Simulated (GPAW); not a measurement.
# ZrSe2 (P-3m1) in GPAW: further runs, part 2 of 2

GPAW 26.7.0. Earlier steps stand in the parts before.

**3. Single point, PBE**

File run.py:

```python
from ase.dft.bandgap import bandgap
from ase.io import read, write
from ase.units import GPa
from gpaw import GPAW, PW

atoms = read('POSCAR')

calc = GPAW(mode=PW(600),
            xc='PBE',
            kpts={'size': (8, 8, 5), 'gamma': True},
            occupations={'name': 'methfessel-paxton', 'order': 0, 'width': 0.03},
            nbands=24,
            convergence={'density': 1e-05, 'energy': 1e-05},
            maxiter=150,
            txt='gpaw.txt')
atoms.calc = calc
energy = atoms.get_potential_energy()
forces = atoms.get_forces()
stress = atoms.get_stress()
calc.write('gs.gpw')
write('result.traj', atoms)
print(f'Energy: {energy:.6f} eV')
print('Forces (eV/A):')
print(forces.round(4))
print('Stress (GPa):', (stress / GPa).round(3))
print('Fermi level:', round(calc.get_fermi_level(), 4), 'eV')
print(f'Gap: {bandgap(calc)[0]:.4f} eV, direct: {bandgap(calc, direct=True)[0]:.4f} eV')
```

File POSCAR:

```
ZrSe2
1.0
    3.7980000000      0.0000000000      0.0000000000
   -1.8990000000      3.2891644836      0.0000000000
    0.0000000000      0.0000000000      6.1920000000
Zr Se
1 2
Direct
    0.0000000000      0.0000000000      0.0000000000
    0.6666666667      0.3333333333      0.7500000000
    0.3333333333      0.6666666667      0.2500000000
```

Potentials or basis: GPAW PAW data sets (gpaw-data 1.2.1), pw.

Run with:

```sh
$ OMP_NUM_THREADS=1 python run.py
```

gpaw.txt:

```text
__  _  _
 | _ |_)|_||  |
 |__||  | ||/\| - 26.7.0

Input parameters:
  mode=PW(ecut=600.0),
  convergence={'density': 1e-05, 'energy': 1e-05},
  kpts=MonkhorstPack(size=(8, 8, 5), gamma=True),
  maxiter=150,
  nbands=24,
  occupations=Occupations(name='methfessel-paxton', order=0, width=0.03),
  xc=XC(name='PBE')

Diagonalizing LCAO Hamiltonian
Converting LCAO to pw mode

            Se

        Se

       Zr

Atoms  # Å, Bohr magnetons
|   | symbol |         x |        y |        z |    initial magnetic moments |
|---|--------|-----------|----------|----------|-----------------------------|
| 0 |     Zr |  0.000000 | 0.000000 | 0.000000 | ( 0.0000,  0.0000,  0.0000) |
| 1 |     Se |  1.899000 | 1.096388 | 4.644000 | ( 0.0000,  0.0000,  0.0000) |
| 2 |     Se | -0.000000 | 2.192776 | 1.548000 | ( 0.0000,  0.0000,  0.0000) |

Unit cell  # Å
| periodic |         x |        y |        z |  lengths |     angles |
|----------|-----------|----------|----------|----------|------------|
|      yes |  3.798000 | 0.000000 | 0.000000 | 3.798000 |  90.000000 |
|      yes | -1.899000 | 3.289164 | 0.000000 | 3.798000 |  90.000000 |
|      yes |  0.000000 | 0.000000 | 6.192000 | 6.192000 | 120.000000 |

Number of symmetries: 12
Symmetry operations  # r_c * U_cc + t_c -> r_c
|    | kind |            matrix            |
|----|------|------------------------------|
|  0 |  σ   |  1, 1, 0,  0,-1, 0,  0, 0, 1 |
|  1 |  S6  |  1, 1, 0, -1, 0, 0,  0, 0,-1 |
|  2 |  E   |  1, 0, 0,  0, 1, 0,  0, 0, 1 |
|  3 |  C2  |  1, 0, 0, -1,-1, 0,  0, 0,-1 |
|  4 |  C2  |  0, 1, 0,  1, 0, 0,  0, 0,-1 |
|  5 |  C3  |  0, 1, 0, -1,-1, 0,  0, 0, 1 |
|  6 |  S6  |  0,-1, 0,  1, 1, 0,  0, 0,-1 |
|  7 |  σ   |  0,-1, 0, -1, 0, 0,  0, 0, 1 |
|  8 |  σ   | -1, 0, 0,  1, 1, 0,  0, 0, 1 |
|  9 |  i   | -1, 0, 0,  0,-1, 0,  0, 0,-1 |
| 10 |  C3  | -1,-1, 0,  1, 0, 0,  0, 0, 1 |
| 11 |  C2  | -1,-1, 0,  0, 1, 0,  0, 0,-1 |

BZ-sampling:
  Number of BZ points: 320
  Number of IBZ points: 40

  Monkhorst-Pack size: [8, 8, 5]
  Monkhorst-Pack shift: [0.0625, 0.0625, 0.0]

K-points  # in reciprocal-cell coordinates
|     |                                coordinates |     weight |
|-----|--------------------------------------------|------------|
|   0 | (  0.00000000,   0.00000000,   0.00000000) | 0.00312500 |
|   1 | (  0.00000000,   0.00000000,   0.20000000) | 0.00625000 |
|   2 | (  0.00000000,   0.00000000,   0.40000000) | 0.00625000 |
|   3 | (  0.12500000,   0.00000000,  -0.40000000) | 0.01875000 |
|   4 | (  0.12500000,   0.00000000,  -0.20000000) | 0.01875000 |
|   5 | (  0.12500000,   0.00000000,   0.00000000) | 0.01875000 |
|   6 | (  0.12500000,   0.00000000,   0.20000000) | 0.01875000 |
|   7 | (  0.12500000,   0.00000000,   0.40000000) | 0.01875000 |
|   8 | (  0.25000000,  -0.12500000,   0.00000000) | 0.01875000 |
|   9 | (  0.25000000,  -0.12500000,   0.20000000) | 0.03750000 |
| ... |                                            |            |
|  39 | (  0.50000000,   0.50000000,   0.40000000) | 0.01875000 |

Plane wave coefficients: 2611
Cutoff: 600.0 eV

Spin-components: 1 (collinear spins)
Bands:           24
Projectors:      16
Spin-degeneracy: 2
Datatype:        complex128

Parallelization:
  kpt:    1
  domain: 1
  band:   1

Density:
  Valence electrons: 24.0
  Components: 1
  Grid points: [24 24 35]
  Charge: 0.0  # |e|

Potential:
  Grid points: [24 24 35]

species:
  Zr:
    name:    Zirconium
    Z:       40.0
    valence: 12
    core:    28
    charge:  0.0  # [|e|]
    compensation charges:
      type: gauss
      rc: 0.40  # [Å]
      lmax: 2
    cutoffs:
      filter: 2.39  # [Å]
      core: 1.59  # [Å]
    projectors
    | kind |    occ | energy [eV] | rcut [Å] |
    |------|--------|-------------|----------|
    |   4s |  2.000 |     -54.478 |    1.323 |
    |   5s |  2.000 |      -4.438 |    1.323 |
    |   4p |  6.000 |     -32.467 |    1.334 |
    |   5p |  0.000 |      -1.470 |    1.334 |
    |   4d |  2.000 |      -3.600 |    1.244 |
    |    d |        |      23.611 |    1.244 |

    Using partial waves for Zr as LCAO basis

  Se:
    name:    Selenium
    Z:       34.0
    valence: 6
    core:    28
    charge:  0.0  # [|e|]
    compensation charges:
      type: gauss
      rc: 0.27  # [Å]
      lmax: 2
    cutoffs:
      filter: 1.77  # [Å]
      core: 2.67  # [Å]
    projectors
    | kind |    occ | energy [eV] | rcut [Å] |
    |------|--------|-------------|----------|
    |   4s |  2.000 |     -17.277 |    0.847 |
    |   4p |  4.000 |      -6.512 |    1.005 |
    |    s |        |       9.935 |    0.847 |
    |    p |        |      20.699 |    1.005 |
    |    d |        |       0.000 |    0.847 |

    Using partial waves for Se as LCAO basis

Reference energy: -230100.635496  # eV

eigensolver:
  PPCG
  Converge bands: occupied
  niter=2

density mixing:
  MSR1-Mixer
  Pratt-step length: 0.05
  Maximum mixing coefficient: 0.75
  Old densities: 10
  SVD Regularization: 0.005
  Good broyden scale: 1.0
  Trust region scale: 1.0
  Backstep threshold: 4.0
  History deletion threshold: 6.0
  Fourier metric: weight=20.0, sigma=0.015

occupation numbers:
  Methfessel-Paxton:
    width: 0.0300  # eV
    order: 0

poisson solver:
  ecut: 4800.0  # eV

xc functional:
  name: PBE with 2 nearest neighbor stencil

convergence criteria:
[... 6 lines left out ...]
|iter     | |      energy | eigst |  dens |
|---------|-|-------------|-------|-------|
|iter:   1| |  -18.863790 | +0.06 |       |
|iter:   2| |  -18.764515 | -1.91 | -1.10 |
|iter:   3| |  -18.460198 | -1.53 | -1.14 |
|iter:   4| |  -18.463614 | -2.39 | -1.62 |
|iter:   5| |  -18.460115 | -3.05 | -1.91 |
|iter:   6| |  -18.458195 | -3.52 | -2.11 |
|iter:   7| |  -18.458210 | -5.37 | -3.27 |
|iter:   8| |  -18.458212c| -6.49 | -3.69 |
|iter:   9| |  -18.458212c| -7.55c| -4.46 |
|iter:  10| |  -18.458212c| -8.57c| -5.44c|

Converged in 10 steps
Energy contributions relative to reference atoms: (reference = -230100.635496)

Energy contributions:
  Kinetic:          24.266876
  Coulomb:         -26.465815
  Zero:              0.280494
  External:          0.000000
  Xc:              -16.539768
  Entropy:          -0.000000
  Spinorbit:         0.000000
  ----------------------------
  Free energy:     -18.458212
  Extrapolated:    -18.458212

dipole moment: (-6.929340, -12.001969, -22.594247)  # |e|*Ang

Fermi level: 5.825
Eigenvalues  # (at kpt = [0.000, 0.000, 0.000])
| band index |      eig [eV] | occ [0-2] |
|------------|---------------|-----------|
|          0 |       -43.854 |     2.000 |
|        ... |               |           |
|          4 |        -7.580 |     2.000 |
|          5 |        -6.324 |     2.000 |
|          6 |         0.951 |     2.000 |
|          7 |         2.896 |     2.000 |
|          8 |         2.896 |     2.000 |
|          9 |         5.563 |     2.000 |
[... 8 lines left out ...]
|         18 |        10.687 |     0.000 |
|         19 |        14.587 |     0.000 |
|        ... |               |           |
|         23 |        18.568 |     0.000 |

Gap: 0.412 eV
Transition (v -> c):
  (s=0, k=0, n=11, [0.00, 0.00, 0.00]) -> (s=0, k=39, n=12, [0.50, 0.50, 0.40])
Direct/indirect transitions are different
Direct gap: 1.052 eV
Transition at: (s=0, k=0, n=11, [0.00, 0.00, 0.00])

Forces  # eV/Ang
|        x |        y |        z |
|----------|----------|----------|
| -0.00000 |  0.00000 |  0.00000 |  # Zr   0
|  0.00000 | -0.00000 | -0.25855 |  # Se   1
| -0.00000 |  0.00000 |  0.25855 |  # Se   2

Stress tensor  # eV/Ang^3
|         x |         y |         z |
|-----------|-----------|-----------|
| -0.007016 |  0.000000 |  0.000000 |
|  0.000000 | -0.007016 | -0.000000 |
|  0.000000 | -0.000000 | -0.017866 |

# Writing to gs.gpw (mode='')
```

Results:

| Quantity | Value |
| --- | --- |
| Free energy | -18.4582 eV |
| Pressure | 1.7 GPa |
| Largest force | 0.259 eV/Å |
| Band gap on the k mesh | 0.41 eV, indirect (least direct gap 1.05 eV) |

Forces in eV/Å, atoms in the order of the input:
```
Zr   0.000  0.000  0.000
Se   0.000  0.000 -0.259
Se   0.000  0.000  0.259
```

Caveat: an odd mesh through Γ misses points on the zone boundary, where band edges often lie; this functional lacks dispersion, which binds the layers, so the pressure and a relaxed spacing across them are unreliable.

**4. Single point, PBE**

run.py, as its differences from that of step 3:

```diff
@@ -5,3 +5,3 @@
 
-atoms = read('POSCAR')
+atoms = read('ZrSe2.xyz')
 
@@ -10,3 +10,3 @@
             kpts={'size': (8, 8, 5), 'gamma': True},
-            occupations={'name': 'methfessel-paxton', 'order': 0, 'width': 0.03},
+            occupations={'name': 'methfessel-paxton', 'order': 0, 'width': 0.1},
             nbands=24,
```

File ZrSe2.xyz:

```xyz
3
Lattice="3.7980000000 0.0000000000 0.0000000000 -1.8990000000 3.2891644836 0.0000000000 0.0000000000 0.0000000000 6.1920000000" Properties=species:S:1:pos:R:3 pbc="T T T"
Zr     0.0000000000      0.0000000000      0.0000000000
Se     1.8990000002      1.0963881611      4.6440000000
Se    -0.0000000002      2.1927763225      1.5480000000
```

Run with:

```sh
$ OMP_NUM_THREADS=1 python run.py
```

Results (log left out):

```yaml
Free_energy: -18.4582 eV
Pressure: 1.7 GPa
Largest_force: 0.259 eV/Å
Band_gap_on_the_k_mesh: 0.41 eV, indirect (least direct gap 1.05 eV)
```

Forces on the atoms (eV/Å):
```
Zr   0.000  0.000  0.000
Se   0.000  0.000 -0.259
Se   0.000  0.000  0.259
```

Stress tensor (GPa, compression positive):
```
1.12 0.00 0.00
0.00 1.12 0.00
0.00 0.00 2.86
```

Levels at points of the mesh, in eV from the valence-band top:
```csv
k point,band 8,band 9,band 10,band 11,band 12,band 13,band 14,band 15,band 16,band 17
"(0.00, 0.00, 0.00)",-2.72,-2.72,-0.06,-0.06,0.00,1.05,1.05,1.59,4.34,4.34
"(0.50, 0.50, 0.00)",-2.93,-2.66,-2.50,-2.13,-1.36,0.58,2.51,2.85,4.86,5.07
```

Caveat: an odd mesh through Γ misses points on the zone boundary, where band edges often lie; this functional lacks dispersion, which binds the layers, so the pressure and a relaxed spacing across them are unreliable.

**5. Relaxation of cell and atoms, BLYP**

File run.py:

```python
from ase.filters import FrechetCellFilter
from ase.io import read, write
from ase.optimize import BFGS
from gpaw import GPAW, PW, setup_paths

setup_paths.insert(0, '.')

atoms = read('POSCAR')

calc = GPAW(mode=PW(600),
            xc='BLYP',
            kpts={'size': (8, 8, 5), 'gamma': True},
            occupations={'name': 'fermi-dirac', 'width': 0.05},
            nbands=24,
            convergence={'density': 1e-05, 'forces': 0.0001},
            eigensolver='davidson',
            maxiter=150,
            txt='gpaw.txt')
atoms.calc = calc
opt = BFGS(FrechetCellFilter(atoms), trajectory='relax.traj', logfile='-')
done = opt.run(fmax=0.02, steps=100)
calc.write('gs.gpw')
write('result.traj', atoms)
print('Converged:', done)
print('Cell:', atoms.cell.cellpar().round(4))
print('Volume:', round(atoms.get_volume(), 4))
print(atoms.get_scaled_positions().round(5))
```

POSCAR is that of step 3.

Potentials or basis: PAW data sets generated in the run's folder for this functional, pw.

Run with:

```sh
$ gpaw-setup -f BLYP Se Zr
$ OMP_NUM_THREADS=1 python run.py
```

The run converged. Its results:

| Item | Value |
| --- | --- |
| Free energy | -16.5486 eV |
| Relaxed volume | 40.03 Å³/atom |
| Relaxed cell | a = 3.888 Å, b = 3.888 Å, c = 9.172 Å, α = 90.00°, β = 90.00°, γ = 120.00° |
| Space group after relaxing (to 0.05 Å) | P-3m1 (No. 164) |
| Energy gained by relaxing | 58.8 meV/atom |
| Ionic steps | 18 |
| Pressure after relaxing | 0.0 GPa |
| Largest force after relaxing | 0.011 eV/Å |
| Band gap on the k mesh | 0.74 eV, indirect (least direct gap 1.17 eV) |

Forces in eV/Å, atoms in the order of the input:
```
Zr   0.000  0.000  0.000
Se   0.000  0.000  0.011
Se   0.000  0.000 -0.011
```

The path:
```
step  energy change (eV)  largest force (eV/Å)  pressure (GPa)  volume (Å³)
   1              0.0000                0.4150            5.29        77.35
   2             -0.0315                0.2192            3.98        78.30
   3             -0.0723                0.2576            0.74        81.11
   4             -0.0757                0.2886            0.41        81.60
   5             -0.0895                0.3135           -0.52        83.73
   6             -0.1004                0.2283           -0.78        85.47
   7             -0.1082                0.0675           -0.48        86.66
   8             -0.1111                0.0309           -0.10        86.86
   9             -0.1141                0.1041            0.28        86.90
  10             -0.1200                0.1820            0.77        87.19
  11             -0.1299                0.2199            1.16        88.24
  12             -0.1434                0.1614            1.10        90.78
  13             -0.1556                0.0525            0.59        94.98
  14             -0.1640                0.0082            0.19       100.52
  15             -0.1703                0.0418            0.12       107.95
  16             -0.1737                0.0550            0.14       114.08
  17             -0.1761                0.0237            0.07       119.44
  18             -0.1763                0.0110           -0.02       120.09
```

Final structure:
```yaml
crystal:
  lattice:
    - [3.88839, 0.00000, 0.00000]
    - [-1.94420, 3.36745, 0.00000]
    - [0.00000, 0.00000, 9.17164]
  atoms:
    - { symbol: Zr, position: [0.00000, 0.00000, 0.00000] }
    - { symbol: Se, position: [0.66667, 0.33333, 0.82913] }
    - { symbol: Se, position: [0.33333, 0.66667, 0.17087] }
```

Levels at points of the mesh, in eV from the valence-band top:
| k point | band 10 | band 11 | band 12 | band 13 | band 14 | band 15 |
| --- | --- | --- | --- | --- | --- | --- |
| (0.00, 0.00, 0.00) | -0.83 | 0.00 | 0.00 | 1.17 | 1.17 | 1.81 |
| (0.50, 0.50, 0.00) | -2.20 | -1.26 | -0.98 | 0.75 | 2.41 | 2.70 |

Caveat: the real-space grid changes only in steps as the cell moves; the volume moved by over 15 % at a fixed basis, so the end points are rough; an odd mesh through Γ misses points on the zone boundary, where band edges often lie; this functional lacks dispersion, which binds the layers, so the pressure and a relaxed spacing across them are unreliable, and here the layers came unbound; the volume moved by +55 % from the deposited cell, more than functionals usually miss.

**6. Summary**

```tsv
task	level	potentials or basis	cell	smearing	eigensolver	optimizer	fmax	max steps	convergence	gap on the mesh (eV)	pressure (GPa)	largest force (eV/Å)
single point	PBE	GPAW PAW data sets (gpaw-data 1.2.1), pw	as given	gaussian 0.029 eV	-	-	-	-	-	0.41	1.7	0.26
single point	PBE	GPAW PAW data sets (gpaw-data 1.2.1), pw	as given	gaussian 0.03 eV	-	-	-	-	-	0.41	1.7	0.26
single point	PBE	GPAW PAW data sets (gpaw-data 1.2.1), pw	as given	gaussian 0.1 eV	-	-	-	-	-	0.41	1.7	0.26
relaxation of cell and atoms	BLYP	PAW data sets generated in the run's folder for this functional, pw	relaxed	fermi-dirac 0.05 eV	davidson	BFGS	0.02 eV/Å	100	density=1e-05 forces=0.0001	0.74	0.0	0.01
```

Alike in all rows: no spin polarisation; k mesh 8 × 8 × 5; cutoff (eV) 600.

Caveats: an odd mesh through Γ misses points on the zone boundary, where band edges often lie; this functional lacks dispersion, which binds the layers, so the pressure and a relaxed spacing across them are unreliable (some runs); the real-space grid changes only in steps as the cell moves (some runs); the volume moved by over 15 % at a fixed basis, so the end points are rough (some runs); this functional lacks dispersion, which binds the layers, so the pressure and a relaxed spacing across them are unreliable, and here the layers came unbound (some runs); the volume moved by +55 % from the deposited cell, more than functionals usually miss (some runs).

Absolute energies hang on the potentials; compare differences alone.

**7. How close it comes**

Step 2. The gap isn't set beside the deposited one, since this odd mesh misses points on the zone boundary.

Step 3. The gap isn't set beside the deposited one, since this odd mesh misses points on the zone boundary.

Step 4. The gap isn't set beside the deposited one, since this odd mesh misses points on the zone boundary.
